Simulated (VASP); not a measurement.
GaP:

```
CELL_PARAMETERS angstrom
3.84172 0.00000 0.00000
-1.92086 3.32703 0.00000
0.00000 0.00000 6.33293
ATOMIC_POSITIONS crystal
Ga 0.33333 0.66667 0.00005
Ga 0.66667 0.33333 0.50005
P 0.33333 0.66667 0.37395
P 0.66667 0.33333 0.87395
```

Measurements of this composition are mostly on another form, of space group No. 216.

Base run:

* Program: VASP 6.6.1
* Functional: PBE
* Potentials or basis: VASP PAW PBE potentials, release 64 (Ga_d_GW, P_GW)
* Cutoff: 600 eV
* k mesh: 8 × 8 × 4
* Occupations: fermi-dirac, width 0.05 eV
* Spin: no spin polarisation

Its results: band gap on the k mesh 1.37 eV, direct.

Question: The run is repeated on the same cell with these changes: potentials or basis from VASP PAW PBE potentials, release 64 (Ga_d_GW, P_GW) to VASP PAW PBE potentials, release 64 (Ga, P); cutoff from 600 eV to 500 eV; further incar settings from ALGO = Normal; EDIFF = 1e-06; NBANDS = 26 to ALGO = Fast; EDIFF = 1e-06; NBANDS = 16; valence electrons from 36 to 16. What comes out?

Answer: Band gap on the k mesh 1.42 eV, direct.

Run times: of two timed runs behind this (PBE band structure; inputs of 4 atoms), the shorter needed 48 s of wall time and the longer 3.2 min, on one MPI rank of Intel Xeon Platinum 8559C (Emerald Rapids). Launch command: `mpirun -np 1 vasp_std > vasp.out`. The hosts were shared with other jobs.
